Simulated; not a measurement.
All numbers below come from an electronic-structure code, DFT, PBE, PAW with the program's default frozen-core files, scalar-relativistic.

Fixed geometries (conventional cell, sites, source; prototypes and MP cells may be hypothetical) and settings:

BaGe2: I4_1/amd, a = 4.75 Å, b = 4.75 Å, c = 14.73 Å, α = 90.00°, β = 90.00°, γ = 90.00°; Ba 4a (0.000 0.000 0.000), Ge 8e (0.000 0.000 0.415); COD 7221211, reported; 10×10×10 k mesh, smearing 0.03 eV, no spin
HfGeS: P4/nmm, a = 3.61 Å, b = 3.61 Å, c = 7.94 Å, α = 90.00°, β = 90.00°, γ = 90.00°; Hf 2c (0.000 0.500 0.275), Ge 2a (0.000 0.000 0.000), S 2c (0.000 0.500 0.617); COD 1538439, reported; 7×7×3 k mesh, smearing 0.02 eV, no spin
MnAlGe: P4/nmm, a = 3.91 Å, b = 3.91 Å, c = 5.93 Å, α = 90.00°, β = 90.00°, γ = 90.00°; Mn 2a (0.000 0.000 0.000), Al 2c (0.500 0.000 0.727), Ge 2c (0.500 0.000 0.280); COD 9008318, reported; 7×7×5 k mesh, smearing 0.05 eV, cell moment 3.5 μB from parallel starts
ZrGeSe: P4/nmm, a = 3.71 Å, b = 3.71 Å, c = 8.27 Å, α = 90.00°, β = 90.00°, γ = 90.00°; Zr 2c (0.000 0.500 0.263), Ge 2a (0.000 0.000 0.000), Se 2c (0.000 0.500 0.620); COD 1527644, reported; 6×6×3 k mesh, smearing 0.01 eV, no spin

Semilocal functionals give too small gaps and can close them; gaps under 0.4 eV may also close off the mesh.

No spin–orbit coupling, which matters for the heavy atoms here.

The table gives the Bader charge on Ge.

| compound | charge | gap |
| --- | --- | --- |
| BaGe2 (I4_1/amd) | -0.58 e | none |
| HfGeS (P4/nmm) | -0.58 e | none |
| MnAlGe (P4/nmm) | ? | none |
| ZrGeSe (P4/nmm) | -0.57 e | none |

(1) Give the missing entry: row "MnAlGe (P4/nmm)", column "charge".

Results:

(1) -0.99 e.

Cost: 4 timed runs behind this (inputs of 6 atoms) needed 27 to 73 s of wall time each, on 2 threads (processor not recorded). Launch command of the longest: `dft run input.yaml --threads 2 --pin off --max-ram 6144MiB --backend cpu --events-out ev --progress --plain --runs-dir out`. The program was a development build.
